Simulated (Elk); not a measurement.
# HfS: equation of state with PBE

The system is HfS.

```xyz
2
Lattice="3.3852 0.0000 0.0000 -1.6926 2.9317 0.0000 0.0000 0.0000 3.4292" Properties=species:S:1:pos:R:3 pbc="T T T"
Hf    0.0000    0.0000    0.0000
S     1.6926    0.9772    1.7146
```

The cell comes from a database or a generator and needn't be the stable form of this composition.

| Item | Value |
| --- | --- |
| Program | Elk 11.2.3 (patched build) |
| Task | equation of state |
| Functional | PBE |
| Potentials or basis | APW+lo converged |
| rgkmax | 10 |
| k mesh | 9 × 9 × 8 |
| Occupations | fermi-dirac, width 0.05 eV |
| Spin | no spin polarisation |
| Local orbitals added to the species files | ["S d"] |
| Muffin-tin radii | S 2.02, Hf 2.58 bohr |
| gmaxvr | 20 |
| lmaxapw | 10 |
| lmaxo | 8 |
| nrmtscf | 1.5 |
| nxlo | 2 |
| lorbcnd | yes |
| nempty | 8 |
| epspot | 1e-06 |
| epsengy | 1e-05 |
| maxscl | 120 |
| tforce | yes |

- Equilibrium volume: 17.27 Å³/atom
- Bulk modulus at fixed shape and positions: 151 GPa
- Pressure derivative of the bulk modulus: 4.3

Energy against volume, from the lowest point:
```tsv
volume (Å³/atom)	energy (meV/atom)
15.995	50.93
16.336	26.33
16.676	10.20
17.016	1.67
17.357	0.00
17.697	4.49
18.037	14.52
```

All runs of the series together: 13 min on 4 threads of Arm Neoverse V1 (shared host).

Caveat: the cell was scaled at fixed shape and fractional positions, which overstates the stiffness of a crystal with free parameters, most of all of layers and chains. Spin-orbit coupling is left out, which matters for the levels of Hf.
